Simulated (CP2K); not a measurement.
ZrO2:

```xyz
6
Lattice="6.0531 0.0000 0.0000 3.3896 5.0150 0.0000 -4.7213 -2.5075 2.8392" Properties=species:S:1:pos:R:3 pbc="T T T"
Zr    3.0265    0.0000    1.4196
Zr    0.0000    0.0000    0.0000
O     1.1228   -1.0111    1.4196
O     4.9302    1.0111    1.4196
O     1.9037    1.0111    0.0000
O     7.5390    4.0039    0.0000
```

Measurements of this composition are mostly on another form, of space group No. 14.

Base run:

| Quantity | Value |
| --- | --- |
| Program | CP2K 2026.2 |
| Functional | PBEsol |
| Potentials or basis | GTH_POTENTIALS Zr GTH-PBE-q12, O GTH-PBE-q6; DZVP-MOLOPT-SR-GTH basis |
| Density cutoff | 8163 eV |
| k mesh | 7 × 7 × 7 |
| Occupations | fermi-dirac, width 0.05 eV |
| Spin | no spin polarisation |
| Hubbard terms | Zr d U = 6.0 eV |

Its results: band gap on the k mesh 5.34 eV, indirect (least direct gap 5.61 eV); largest force 0.211 eV/Å.

Problem. The run is repeated on the same cell with these changes: hubbard terms from Zr d U = 6.0 eV to none. What comes out?

Solution. Band gap on the k mesh 3.79 eV, indirect (least direct gap 4.04 eV); largest force 0.134 eV/Å.

The U term pushes filled and empty states of the shell apart.

Caveats: the potentials were made for another functional, which shifts forces and pressure; an odd mesh through Γ misses points on the zone boundary, where band edges often lie; the basis of atomic orbitals isn't converged, which shifts pressures, moduli and gaps; this program's U acts on Mulliken populations of all basis functions of the shell, so it isn't the U of plane-wave codes (some runs); energies scatter by some meV and the pressure isn't listed (some runs).

Timing: two timed runs behind this (inputs of 6 atoms) took 2.1 min of wall time each, on one thread of Arm Neoverse V2. Launch command: `OMP_NUM_THREADS=1 cp2k.psmp -i zro2_pdos.inp -o zro2_pdos.out`. The hosts were shared, so the times are rough.
